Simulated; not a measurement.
Relaxing BaGe3

Theory: DFT PBE, scalar-relativistic, plane waves, PAW. Cutoff 420 eV, Γ-centred k mesh, Gaussian smearing, no spin polarisation in the final step.

This is the end of a relaxation of cell and atoms.

```yaml
crystal:
  lattice:
    - [-3.94061, 3.94061, 6.43873]
    - [3.94061, -3.94061, 6.43873]
    - [3.94061, 3.94061, -6.43873]
  atoms:
    - { symbol: Ba, position: [0.82686, 0.82686, 0.00000] }
    - { symbol: Ba, position: [0.17314, 0.17314, 0.00000] }
    - { symbol: Ba, position: [0.25000, 0.75000, 0.50000] }
    - { symbol: Ba, position: [0.75000, 0.25000, 0.50000] }
    - { symbol: Ge, position: [0.33986, 0.00000, 0.33986] }
    - { symbol: Ge, position: [0.66014, 0.00000, 0.66014] }
    - { symbol: Ge, position: [0.00000, 0.66014, 0.66014] }
    - { symbol: Ge, position: [0.00000, 0.33986, 0.33986] }
    - { symbol: Ge, position: [0.22063, 0.22063, 0.64062] }
    - { symbol: Ge, position: [0.58001, 0.58001, 0.35938] }
    - { symbol: Ge, position: [0.22063, 0.58001, 0.00000] }
    - { symbol: Ge, position: [0.58001, 0.22063, 0.00000] }
    - { symbol: Ge, position: [0.77937, 0.77937, 0.35938] }
    - { symbol: Ge, position: [0.41999, 0.41999, 0.64062] }
    - { symbol: Ge, position: [0.77937, 0.41999, 0.00000] }
    - { symbol: Ge, position: [0.41999, 0.77937, 0.00000] }
```

Energies over the elements count from the elements' standard structures at the same level, with no empirical corrections.

(1) What space group does it have?

(2) What is its formation energy per atom?

(3) Is it a metal?

Answers

(1) I4/mmm (No. 139). Conventional cell: a = 7.881 Å, c = 12.877 Å. Around Ba on Wyckoff site e (2 atoms of the primitive cell) lie 12 Ge at 3.49–3.69 Å (next Ba at 4.06 Å); Ba on Wyckoff site d (2 atoms of the primitive cell) has 12 Ge at 3.46–3.48 Å and 4 Ba at 4.06 Å; Ge on Wyckoff site i (4 atoms of the primitive cell) is coordinated by 1 Ge at 2.52 Å and 4 Ge at 2.84 Å; Ge on Wyckoff site m (8 atoms of the primitive cell) has 1 Ge at 2.57 Å and 4 Ge at 2.83–2.84 Å.

(2) -0.33 eV/atom.

(3) Yes, bands cross the Fermi level on the 8×8×8 mesh.

The final run used a 8×8×8 mesh on its 16-atom cell and 0.10 eV smearing. The k mesh leaves about 4 meV/atom of noise in metals.

Cost: 2 runs of about 16 core-minutes in all, on Intel Xeon Platinum 8375C (Ice Lake) (shared hosts).